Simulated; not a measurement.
## NiSe: frozen-core PAW against all-electron methods

```
Ni Se
1.0
     3.65627    0.00000    0.00000
    -1.82814    3.16643    0.00000
     0.00000    0.00000    5.24951
Ni Se
2 2
Direct
  0.00000 0.00000 0.00000
  0.00000 0.00000 0.50000
  0.33333 0.66667 0.25000
  0.66667 0.33333 0.75000
```

Atoms are numbered in the order listed.

The cell is the one relaxed in the Materials Project (mp-662), not relaxed further here; entries there can be hypothetical.

Spin polarisation is left out, and whether a magnetic state lies lower isn't shown here.

Methods: DFT, r2SCAN, PAW with the program's default frozen-core files, scalar-relativistic; DFT, r2SCAN, all-electron PAW with datasets made for the crystal, scalar-relativistic; DFT, r2SCAN, all-electron LAPW, scalar-relativistic.

For PAW: a Γ-centred 10×10×6 k mesh, Fermi–Dirac smearing of 0.05 eV, cutoff 500 eV, no spin polarisation; the PAW files were made with PBE, and the program remakes their frozen cores for this functional. The crystal-made all-electron datasets (AE datasets) take a cutoff of 360 eV at this cell. LAPW targets a basis error of 1 meV/atom. The runs share mesh, smearing and spin set-up. Plane-wave (PAW) pressures include the program's estimate of the Pulay term.

Stress and pressure are positive in compression.

In a metal, gradients converge slowly with the k mesh: the values move by tens of per cent from one mesh to another, at times in sign, so only the comparison on one mesh counts.

Levels count from the Fermi level.

```csv
quantity,PAW,AE datasets,LAPW
pressure (GPa),-0.02,-0.02,-0.02
stress xx (GPa),-0.10,-0.10,-0.11
stress zz (GPa),0.13,0.15,0.14
highest filled level at A (eV),-1.584,-1.584,-1.584
lowest empty level at A (eV),0.724,0.723,0.723
highest filled level at H (eV),-1.330,-1.328,-1.327
lowest empty level at H (eV),1.678,1.677,1.677
highest filled level at L (eV),-0.306,-0.306,-0.306
lowest empty level at L (eV),0.417,0.418,0.418
field gradient Vzz at Ni1 (10²¹ V/m²),-1.16,-1.15,–
field gradient Vzz at Se3 (10²¹ V/m²),?,-1.17,–
```

(1) Fill in "PAW" for the row "field gradient Vzz at Se3 (10²¹ V/m²)".

Answers

(1) -1.10.

Timing: 3 timed runs behind this (inputs of 4 atoms) took 58 s to 1.8 min of wall time each, on one thread (processor not recorded). The program was a development build.
